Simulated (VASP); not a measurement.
# CuO (C2/c) in VASP: a series of runs

One crystal, CuO, is run at these levels: PBE; tasks: single point.

All numbers are computed with VASP 6.6.1; they aren't measurements. Logs are shortened: lines on timing, memory, paths and dates and some standing lists are left out, and cuts for length are marked.

## (1) The crystal as given

The structure is monoclinic, space group C2/c (No. 15). The conventional cell has a = 4.684 Å, b = 3.423 Å, c = 5.129 Å, α = 90.00°, β = 99.54°, γ = 90.00°. Cu (site symmetry -1) is surrounded by 4 O at 1.95 to 1.96 Å. O (site symmetry 2) has 4 Cu at 1.95 to 1.96 Å as nearest neighbours.

## (2) Single point, PBE, collinear spin, typed start

Contents of INCAR:

```
PREC = Accurate
ENCUT = 520
EDIFF = 1E-7
ISMEAR = 0
SIGMA = 0.02
LREAL = Auto
LASPH = True
NELM = 150
ALGO = Fast
ISIF = 2
LWAVE = False
LCHARG = True
ISPIN = 2
MAGMOM = 1 -1 -1 1 1 -1 -1 1 0 0 0 0 0 0 0 0
LORBIT = 11
LMAXMIX = 4
GGA = PE
LELF = True
LVHAR = True
NBANDS = 86
```

Contents of KPOINTS:

```
Automatic mesh
0
Gamma
  3 6 3
```

Contents of POSCAR:

```
CuO
1.0
    3.8339394260      0.0000000000      5.0580666287
    0.0000000000      3.4230000000      0.0000000000
   -5.5340605740      0.0000000000      5.0580666287
Cu O
8 8
Direct
    0.1250000000      0.2500000000      0.8750000000
    0.6250000000      0.2500000000      0.3750000000
    0.3750000000      0.7500000000      0.6250000000
    0.8750000000      0.7500000000      0.1250000000
    0.3750000000      0.7500000000      0.1250000000
    0.8750000000      0.7500000000      0.6250000000
    0.1250000000      0.2500000000      0.3750000000
    0.6250000000      0.2500000000      0.8750000000
    0.1250000000      0.4184000000      0.1250000000
    0.6250000000      0.4184000000      0.6250000000
    0.3750000000      0.9184000000      0.8750000000
    0.8750000000      0.9184000000      0.3750000000
    0.3750000000      0.5816000000      0.3750000000
    0.8750000000      0.5816000000      0.8750000000
    0.1250000000      0.0816000000      0.6250000000
    0.6250000000      0.0816000000      0.1250000000
```

Potentials or basis: VASP PAW PBE potentials, release 64 (Cu, O).

Started as:

```
$ cat potpaw_PBE.64/Cu/POTCAR potpaw_PBE.64/O/POTCAR > POTCAR
$ mpirun -np 1 vasp_std > vasp.out
```

OUTCAR:

```text
PREC = Accurate
   ENCUT = 520
   EDIFF = 1E-7
   ISMEAR = 0
   LREAL = Auto
   LASPH = True
   NELM = 150
   ISIF = 2
   ISPIN = 2
   LORBIT = 11
   GGA = PE

 ion  position               nearest neighbor table
   1  0.125  0.250  0.875-  11 1.95  14 1.95   9 1.96  15 1.96
   2  0.625  0.250  0.375-  12 1.95  13 1.95  10 1.96  16 1.96
   3  0.375  0.750  0.625-  10 1.95  15 1.95  13 1.96  11 1.96
   4  0.875  0.750  0.125-   9 1.95  16 1.95  14 1.96  12 1.96
   5  0.375  0.750  0.125-   9 1.95  16 1.95  13 1.96  11 1.96
   6  0.875  0.750  0.625-  10 1.95  15 1.95  14 1.96  12 1.96
[... 8 lines left out ...]
  15  0.125  0.082  0.625-   3 1.95   6 1.95   1 1.96   7 1.96
  16  0.625  0.082  0.125-   4 1.95   5 1.95   2 1.96   8 1.96

  LATTYP: Found a simple monoclinic cell.
 ALAT       =     6.3468992069
 B/A-ratio  =     0.5393184748
 C/A-ratio  =     1.1812577410
 COS(beta)  =    -0.0917685647

  Lattice vectors:

 A1 = (   3.8339394260,   0.0000000000,   5.0580666287)
 A2 = (   0.0000000000,  -3.4230000000,   0.0000000000)
 A3 = (   5.5340605740,   0.0000000000,  -5.0580666287)

Analysis of symmetry for initial positions (statically):
=====================================================================
 Subroutine PRICEL returns following result:

  LATTYP: Found a base centered monoclinic cell.
 ALAT       =     4.6840000000
 B/A-ratio  =     0.7307856533
 C/A-ratio  =     1.0950042699
 COS(beta)  =    -0.1657361228

  Lattice vectors:
[... 10 lines left out ...]
 Subroutine GETGRP returns: Found  4 space group operations
 (whereof  2 operations were pure point group operations)
 out of a pool of  4 trial point group operations.

The static configuration has the point symmetry S_2 .
 The point group associated with its full space group is C_2h.

Analysis of symmetry for dynamics (positions and initial velocities):
=====================================================================
 Subroutine PRICEL returns following result:

  LATTYP: Found a base centered monoclinic cell.
 ALAT       =     4.6840000000
 B/A-ratio  =     0.7307856533
 C/A-ratio  =     1.0950042699
 COS(beta)  =    -0.1657361228

  Lattice vectors:
[... 10 lines left out ...]
 Subroutine GETGRP returns: Found  4 space group operations
 (whereof  2 operations were pure point group operations)
 out of a pool of  4 trial point group operations.

The dynamic configuration has the point symmetry S_2 .
 The point group associated with its full space group is C_2h.

Analysis of structural, dynamic, and magnetic symmetry:
=====================================================================
 Subroutine PRICEL returns following result:

  LATTYP: Found a simple monoclinic cell.
 ALAT       =     4.6840000000
 B/A-ratio  =     0.7307856533
 C/A-ratio  =     1.0950042699
 COS(beta)  =    -0.1657361228

  Lattice vectors:
[... 10 lines left out ...]
 Subroutine GETGRP returns: Found  4 space group operations
 (whereof  2 operations were pure point group operations)
 out of a pool of  4 trial point group operations.

The overall configuration has the point symmetry S_2 .
 The point group associated with its full space group is C_2h.

 Subroutine INISYM returns: Found  4 space group operations
 (whereof  2 operations are pure point group operations),
 and found     2 'primitive' translations

----------------------------------------------------------------------------------------

                                     Primitive cell

  volume of cell :      81.0977

  direct lattice vectors                    reciprocal lattice vectors
     4.684000000  0.000000000  0.000000000     0.213492741  0.000000000  0.035879670
     0.000000000  3.423000000  0.000000000     0.000000000  0.292141396  0.000000000
    -0.850060574  0.000000000  5.058066629     0.000000000  0.000000000  0.197703999

  length of vectors
     4.684000000  3.423000000  5.129000000     0.216486723  0.292141396  0.197703999

  position of ions in fractional coordinates (direct lattice)
     0.250000000  0.250000000  0.000000000
     0.750000000  0.750000000  0.000000000
     0.250000000  0.750000000  0.500000000
     0.750000000  0.250000000  0.500000000
     0.000000000  0.418400000  0.250000000
     0.500000000  0.918400000  0.250000000
     0.000000000  0.581600000  0.750000000
     0.500000000  0.081600000  0.750000000

  ion indices of the primitive-cell ions
   primitive index   ion index
                 1           1
                 2           3
                 3           5
                 4           7
                 5           9
                 6          11
                 7          14
                 8          15

----------------------------------------------------------------------------------------

 KPOINTS: Automatic mesh

Automatic generation of k-mesh.
 Grid dimensions read from file:
 generate k-points for:    3    6    3

 Generating k-lattice:

  Cartesian coordinates                     Fractional coordinates (reciprocal lattice)
     0.035582124  0.000000000  0.038930612     0.333333333  0.000000000 -0.000000000
     0.000000000  0.048690233  0.000000000     0.000000000  0.166666667  0.000000000
    -0.035582124  0.000000000  0.026970721     0.000000000  0.000000000  0.333333333

  Length of vectors
     0.052741635  0.048690233  0.044648710

  Shift w.r.t. Gamma in fractional coordinates (k-lattice)
     0.000000000  0.000000000  0.000000000

 Subroutine IBZKPT returns following result:
 ===========================================

 Found     20 irreducible k-points:

 Following reciprocal coordinates:
            Coordinates               Weight
  0.000000  0.000000  0.000000      1.000000
  0.333333  0.000000  0.000000      2.000000
  0.000000  0.166667  0.000000      2.000000
  0.333333  0.166667  0.000000      4.000000
  0.000000  0.333333  0.000000      2.000000
  0.333333  0.333333  0.000000      4.000000
[... 12 lines left out ...]
  0.333333  0.500000  0.333333      2.000000
 -0.333333  0.500000  0.333333      2.000000
   k-points           NKPTS =     20   k-points in BZ     NKDIM =     20   number of bands    NBANDS=     86
   number of dos      NEDOS =    301   number of ions     NIONS =     16
   total plane-waves  NPLWV =  75264
   dimension x,y,z NGX =    48 NGY =   28 NGZ =   56
   dimension x,y,z NGXF=    96 NGYF=   56 NGZF=  112
   ions per type =               8   8
   NGX,Y,Z   is equivalent  to a cutoff of  12.57, 13.60, 12.42 a.u.
   NGXF,Y,Z  is equivalent  to a cutoff of  25.15, 27.20, 24.83 a.u.
 SYSTEM =  unknown system
   PREC   = accura    normal or accurate (medium, high low for compatibility)
   ISTART =      0    job   : 0-new  1-cont  2-samecut
   ICHARG =      2    charge: 1-file 2-atom 10-const
   ISPIN  =      2    spin polarized calculation?
   LNONCOLLINEAR =      F non collinear calculations
   LSORBIT =      F    spin-orbit coupling
   LASPH  =      T    aspherical Exc in radial PAW
   ENCUT  =  520.0 eV  38.22 Ry    6.18 a.u.  11.80  6.36 13.94*2*pi/ulx,y,z
   NELM   =    150;   NELMIN=  2; NELMDL= -5     # of ELM steps
   EDIFF  = 0.1E-06   stopping-criterion for ELM
   LREAL  =      T    real-space projection
   EDIFFG = 0.1E-05   stopping-criterion for IOM
   NSW    =      0    number of steps for IOM
   IBRION =     -1    ionic relax: 0-MD 1-quasi-New 2-CG
   NFREE  =      0    steps in history (QN), initial steepest desc. (CG)
   ISIF   =      2    stress and relaxation
   ISYM   =      2    0-nonsym 1-usesym 2-fastsym
   POTIM  = 0.5000    time-step for ionic-motion
   TEBEG  =    0.0;   TEEND  =   0.0 temperature during run
   PSTRESS=    0.0 pullay stress
   NELECT =     136.0000    total number of electrons
   NUPDOWN=      -1.0000    fix difference up-down
   EMIN   =  10.00;   EMAX   =-10.00  energy-range for DOS
   EFERMI =   0.00;   METHOD = LEGACY
   ISMEAR =     0;   SIGMA  =   0.02  broadening in eV -4-tet -1-fermi 0-gaus
   EFERMI_NEDOS =   21; number of points for ismear=-14 and -15
   IALGO  =     68    algorithm
   IMIX   =      4    mixing-type and parameters
     AMIX     =   0.40;   BMIX     =  1.00
     AMIX_MAG =   1.60;   BMIX_MAG =  1.00
  volume/ion in A,a.u.               =      10.14        68.41
  Fermi-wavevector in a.u.,A,eV,Ry     =   1.543743  2.917251 32.424625  2.383143
  Thomas-Fermi vector in A             =   2.649363
   LORBIT       =     11    0 simple, 1 ext, 2 COOP (PROOUT), +10 PAW based schemes
   GGA     = PE    functional components
   LHFCALC =     F    Hartree Fock is set to
   AEXX    =    0.0000 exact exchange contribution
   IVDW    =     0    specifies the selected vdW correction
   LEPSILON=     F    determine dielectric tensor
   LRPA    =     F    only Hartree local field effects (RPA)
 spin polarized calculation
 RMM-DIIS sequential band-by-band and
 Gauss-broadening in eV      SIGMA  =   0.02
  energy-cutoff  :      520.00
  volume of cell :      162.20
 maximum number of plane-waves:      4393
   NGX = 23   NGY = 13   NGZ = 27

 number of electron     136.0000146 magnetization      -0.0000000

 number of electron     136.0000146 magnetization       0.0000000

 Free energy of the ion-electron system (eV)
  ---------------------------------------------------
  ext. energy  EPLUGINS =         0.00000000
  ---------------------------------------------------
  free energy    TOTEN  =       -78.21658322 eV

  energy without entropy =      -78.21658322  energy(sigma->0) =      -78.21658322

 E-fermi :   5.6964     XC(G=0): -11.9125

 val. band max:        5.6179117474   @ k =   0.0000   0.5000   0.3333
 cond. band min:       5.7748767637   @ k =   0.0000   0.1667   0.3333
 fundamental gap:      0.1569650163
 Fermi energy:         5.6963661868

 spin component 1

 k-point     1 :       0.0000    0.0000    0.0000
  band No.  band energies     occupation
      1     -14.1716      1.00000
      2     -13.2397      1.00000
      3     -13.2175      1.00000
      4     -13.1156      1.00000
      5     -13.1071      1.00000
      6     -12.8342      1.00000
[... 1649 lines left out ...]
     79      11.8682      0.00000
     80      11.8682      0.00000
 Fermi energy:         5.6963661868

 spin component 2

 k-point     1 :       0.0000    0.0000    0.0000
  band No.  band energies     occupation
      1     -14.1716      1.00000
      2     -13.2397      1.00000
      3     -13.2175      1.00000
      4     -13.1156      1.00000
      5     -13.1071      1.00000
      6     -12.8342      1.00000
[... 1649 lines left out ...]
     79      11.8682      0.00000
     80      11.8682      0.00000
 [bands above 80 left out]

------------------------ aborting loop because EDIFF is reached ----------------------------------------

  FORCE on cell =-STRESS in cart. coord.  units (eV):
  Direction    XX          YY          ZZ          XY          YZ          ZX
  --------------------------------------------------------------------------------------
  -------------------------------------------------------------------------------------
  Total        6.1088979      7.3995591      5.9805028      0.0000000      0.0000000     -1.0631994
  in kB       60.3441432     73.0933893     59.0758464      0.0000000      0.0000000    -10.5023614
  external PRESSURE =      64.1711263 kB  Pullay stress =       0.0000000 kB

 VOLUME and BASIS-vectors are now :
 -----------------------------------------------------------------------------
  energy-cutoff  :      520.00
  volume of cell :      162.20
      direct lattice vectors                 reciprocal lattice vectors
     3.833939426  0.000000000  5.058066629     0.106746371  0.000000000  0.116791835
     0.000000000  3.423000000  0.000000000     0.000000000  0.292141396  0.000000000
    -5.534060574  0.000000000  5.058066629    -0.106746371  0.000000000  0.080912164

 POSITION                                       TOTAL-FORCE (eV/Angst)
 -----------------------------------------------------------------------------------
     -4.36306      0.85575      5.05807        -0.108453      0.073319      0.045782
      0.32094      0.85575      5.05807        -0.108453      0.073319      0.045782
     -2.02106      2.56725      5.05807         0.108453     -0.073319     -0.045782
      2.66294      2.56725      5.05807         0.108453     -0.073319     -0.045782
      0.74597      2.56725      2.52903         0.108453      0.073319     -0.045782
     -0.10409      2.56725      7.58710         0.108453      0.073319     -0.045782
[... 8 lines left out ...]
     -2.97955      0.27932      3.79355        -0.039322     -0.164696      0.034987
      1.70445      0.27932      3.79355        -0.039322     -0.164696      0.034987
 -----------------------------------------------------------------------------------
    total drift:                               -0.000000      0.000000      0.000000

  FREE ENERGIE OF THE ION-ELECTRON SYSTEM (eV)
  ---------------------------------------------------
  free  energy   TOTEN  =       -78.2165832206 eV

  energy  without entropy=      -78.2165832203  energy(sigma->0) =      -78.21658322

 total charge

# of ion       s       p       d       tot
------------------------------------------
    1        0.381   0.388   9.129   9.898
    2        0.381   0.388   9.129   9.898
    3        0.381   0.388   9.129   9.898
    4        0.381   0.388   9.129   9.898
    5        0.381   0.388   9.129   9.898
    6        0.381   0.388   9.129   9.898
[... 8 lines left out ...]
   15        1.573   3.395   0.000   4.968
   16        1.573   3.395   0.000   4.968
--------------------------------------------------
tot         15.636  30.260  73.030 118.927

 magnetization (x)

# of ion       s       p       d       tot
------------------------------------------
    1       -0.005  -0.005   0.363   0.352
    2        0.005   0.005  -0.363  -0.352
    3        0.005   0.005  -0.363  -0.352
    4       -0.005  -0.005   0.363   0.352
    5       -0.005  -0.005   0.363   0.352
    6        0.005   0.005  -0.363  -0.352
[... 8 lines left out ...]
   15       -0.003  -0.112   0.000  -0.115
   16        0.003   0.112   0.000   0.115
--------------------------------------------------
tot          0.000   0.000   0.000   0.000
```

Wall time 9.5 min (1 thread of Intel Xeon 6975P-C (Granite Rapids), shared host); peak memory 0.54 GiB.

Results:

```yaml
Free_energy: -78.2166 eV
Pressure: 6.4 GPa
Largest_force: 0.173 eV/Å
Band_gap_on_the_k_mesh: 0.16 eV
Net_moment: 0.00 μB per cell
Site_moments: Cu +0.35, -0.35; O +0.12, -0.12 μB
Valence_electrons_inside_the_program's_atomic_spheres: Cu 9.90; O 4.97
```

Forces in eV/Å, atoms in the order of the input:
```
Cu  -0.108  0.073  0.046
Cu  -0.108  0.073  0.046
Cu   0.108 -0.073 -0.046
Cu   0.108 -0.073 -0.046
Cu   0.108  0.073 -0.046
Cu   0.108  0.073 -0.046
Cu  -0.108 -0.073  0.046
Cu  -0.108 -0.073  0.046
O   -0.039  0.165  0.035
O   -0.039  0.165  0.035
O    0.039  0.165 -0.035
O    0.039  0.165 -0.035
O    0.039 -0.165 -0.035
O    0.039 -0.165 -0.035
O   -0.039 -0.165  0.035
O   -0.039 -0.165  0.035
```

Caveat: an odd mesh through Γ misses points on the zone boundary, where band edges often lie.

## (3) Single point, PBE

This run uses another cell than the first one: it holds 4 atoms, not 16.

Contents of INCAR:

```
SYSTEM = CuO
  PREC = Accurate
  ENCUT = 520
  EDIFF = 1E-6
  ISMEAR = 0
  SIGMA = 0.02
  LREAL = .False.
  LASPH = .True.
  NELM = 80
  ALGO = Normal
  ISIF = 2
  LWAVE = .False.
  LCHARG = .False.
  GGA = PE
  NBANDS = 25
```

Contents of KPOINTS:

```
regular mesh
0
Gamma
  8 8 5
  0 0 0
```

Contents of POSCAR:

```
CuO
1.0
    2.3420000000     -1.7115000000      0.0000000000
    2.3420000000      1.7115000000      0.0000000000
   -0.8500605740      0.0000000000      5.0580666287
Cu O
2 2
Direct
    0.0000000000      0.5000000000      0.0000000000
    0.5000000000      0.0000000000      0.5000000000
    0.5816000000      0.4184000000      0.2500000000
    0.4184000000      0.5816000000      0.7500000000
```

Potentials or basis: VASP PAW PBE potentials, release 64 (Cu, O).

Started as:

```
$ cat potpaw_PBE.64/Cu/POTCAR potpaw_PBE.64/O/POTCAR > POTCAR
$ mpirun -np 1 vasp_std > vasp.out
```

Wall time 33 s (1 thread of Intel Xeon 6975P-C (Granite Rapids), shared host); peak memory 0.21 GiB.

The run converged. Its results:

```yaml
Free_energy: -19.5238 eV
Pressure: 6.4 GPa
Largest_force: 0.221 eV/Å
Band_gap_on_the_k_mesh: none (metal or under the smearing width)
```

Forces in eV/Å, atoms in the order of the input:
```
Cu   0.000  0.000  0.000
Cu   0.000  0.000  0.000
O    0.000  0.221  0.000
O    0.000 -0.221  0.000
```

Stress tensor (GPa, compression positive):
```
 6.35  0.00 -1.14
 0.00  7.38  0.00
-1.14  0.00  5.59
```

Levels at points of the mesh, in eV from the Fermi level:
```tsv
k point	band 15	band 16	band 17	band 18	band 19	band 20
(0.00, 0.00, 0.00)	-2.16	-1.65	0.23	0.95	1.74	6.06
(0.50, 0.00, 0.00)	-1.50	-1.41	0.02	0.27	4.90	6.34
(0.50, 0.50, 0.00)	-1.66	-1.22	-0.65	1.08	3.38	7.13
```

Caveat: the run has no spin polarisation; semilocal functionals often make such compounds metallic where correlation or magnetic order opens a gap, which also shifts bond lengths. With open d or f shells a metallic result of PBE can be an artefact of self-interaction; +U or a hybrid may open a gap.
